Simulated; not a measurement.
# MgRh2O4: which input changes reach the field gradients?

Cell: an entry of the Crystallography Open Database (COD) whose atoms were relaxed with PBE, the cell held.

Space group Fd-3m:1 (No. 227); a = 8.5300 Å.

| site | Wyckoff | site symmetry | x | y | z |
| --- | --- | --- | --- | --- | --- |
| Mg | 8a | -43m | 0.5000 | 0.5000 | 0.0000 |
| Rh | 16d | .-3m | 0.1250 | 0.1250 | 0.6250 |
| O | 32e | .3m | 0.8847 | 0.8847 | 0.3847 |

One atom of each set is listed; the run and its k-mesh use a cell of 14 atoms with edges of 6.03, 6.03, 6.03 Å.

Reference run. Level of theory: DFT, PBE, plane waves and PAW, scalar-relativistic, 420 eV cutoff, Γ-centred 4×4×4 k-points, Fermi–Dirac smearing 0.02 eV.

It gives V_zz (10²¹ V/m²) Rh -3.02 (η 0.00), O -1.90 (η 0.00), among others. Each of these runs changes the input as listed (caps on SCF iterations aside):

A. scf.eigensolver.kind: not typed → davidson; basis.ecutwfc: not typed → 250 eV
B. hamiltonian.dispersion: not typed → d3bj

Task: Which of these changes matter for the gradients?

Result: 

| run | Rh V_zz (η) | O V_zz (η) | largest change of a gradient tensor, all atoms | note |
| --- | --- | --- | --- | --- |
| A | -3.52 (0.00) | -1.67 (0.00) | 0.50 | converged; cutoff below the recommended one |
| B | -3.02 (0.00) | -1.90 (0.00) | 0.00 | converged |

Run A moves them most, on Rh (V_zz from -3.02 to -3.52).

In run A the shift comes from basis.ecutwfc: the other keys steer the path to self-consistency or leave the density as it is.

On the reference run: At this cell the PBE pressure is 6 GPa, so with PBE the cell would grow if it were relaxed. Without spin–orbit coupling (the program notes it for Rh) the gradients can shift by some per cent, and by up to a factor of two, as the program warns. With these PAW files V_zz is typically within 2 to 3 % of all-electron values, but misses above 10 % occur on Rh.

Run times: 3 timed runs behind this (inputs of 14 atoms) needed 7.2 to 20 s of wall time each, on one thread of Arm Neoverse V2. Launch command: `dft run input.yaml --threads 1 --pin off --max-ram 3072MiB --backend cpu --events-out ev --progress --plain --runs-dir out`. The hosts were shared, and the program was a development build.
